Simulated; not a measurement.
RbNbO$_{3}$: moving Nb off its site

RbNbO$_{3}$, Amm2, a = 3.992 Å, b = 5.822 Å, c = 5.864 Å (as given, not relaxed at this level: 0.4 GPa, forces to 0.67 eV/Å). The structure is a COD entry; whether it is the stable form wasn't checked. The program: PBEsol, PAW, 420 eV, Γ-centred 8×8×8 mesh on 5 atoms, Gaussian smearing 0.05 eV; no spin polarisation.

```
Rb Nb O
1.0
     3.99152    0.00000    0.00000
     0.00000    2.91115    2.93197
     0.00000   -2.91115    2.93197
Rb Nb O
1 1 3
Direct
  0.00000 0.00000 0.00000
  0.50000 0.52060 0.52060
  0.00000 0.46440 0.46440
  0.50000 0.49060 0.96320
  0.50000 0.96320 0.49060
```

Atom 2 (Nb) moves by x along the unit vector (0.000, 1.000, 0.000), with its periodic images; all else is held. y is the free energy of the cell over the start, F the force along the path summed over the moved atoms. Symmetry makes y even in x.

```tsv
x (Å)	y (meV)	F (eV/Å)
-0.1000	?	?
-0.0500	24.9	1.00
0.0000	0.0	0.00
0.0250	6.2	-0.50
0.0750	56.3	-1.51
0.0875	76.8	-1.77
```

Question: Fit y = c2 x² + c4 x⁴ to the energies of the other rows, give the force constant, and predict energy and force of the missing row.

Answer: Least squares on the rows shown. y = 9932 x² + 13060 x⁴. The force constant is 2 c2 = 19.9 eV/Å² (for all images moving together, not for a lone atom). The force −dy/dx at the missing row is 2.04 eV/Å (computed 2.03). At x = -0.1000 the fit asked for gives 100.6 meV. The run gave 100.6 meV, the same to the digits shown.

Timing: 6 of the runs behind this (PBEsol single point; inputs of 5 atoms) needed 8.7 to 15 s of wall time each (median 14 s), on one thread (processor not recorded). The program was a development build.
